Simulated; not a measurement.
## ZrOs: computed properties

All numbers below come from DFT PBE, scalar-relativistic, plane waves, PAW.

Cutoff 420 eV; k points 14×14×14 on the computed 2-atom cell (Γ-centred); Gaussian smearing, width 0.10 eV; no spin polarisation.

The structure is relaxed at this level of theory with its symmetry kept. Whether it is the stable form of this composition wasn't checked.

Space group Pm-3m (No. 221). a = 3.282 Å, b = 3.282 Å, c = 3.282 Å, α = 90.00°, β = 90.00°, γ = 90.00°
```
atom site symmetry x y z
  Zr    1b m-3m  0.5000  0.5000  0.5000
  Os    1a m-3m  0.0000  0.0000  0.0000
```

| Property | Result |
| --- | --- |
| Space group | Pm-3m (No. 221) |
| Volume per atom | 119.3 bohr³ |
| Formation energy from the elements' standard states (uncorrected) | -0.546 eV/atom |
| Kohn–Sham band gap | none (metal) |
| Density of states at the Fermi level | 0.41 states/eV per cell |
| Löwdin character within 0.5 eV of the Fermi level | Zr 4d 45 %, Os 5d 36 %, unprojected 11 % |
| Bader charges (e) | Zr (1 in the cell) 1.55, Os (1 in the cell) -1.55 |

Spin-orbit coupling is left out, which matters for the bands of heavy elements.

Cost: 3 timed runs behind this (inputs of 2 atoms) needed 9.8 to 22 s of wall time each, on one thread of Arm Neoverse V1 (where recorded). For example: PBE single point, 22 s. Some hosts were shared, and the program was a development build.
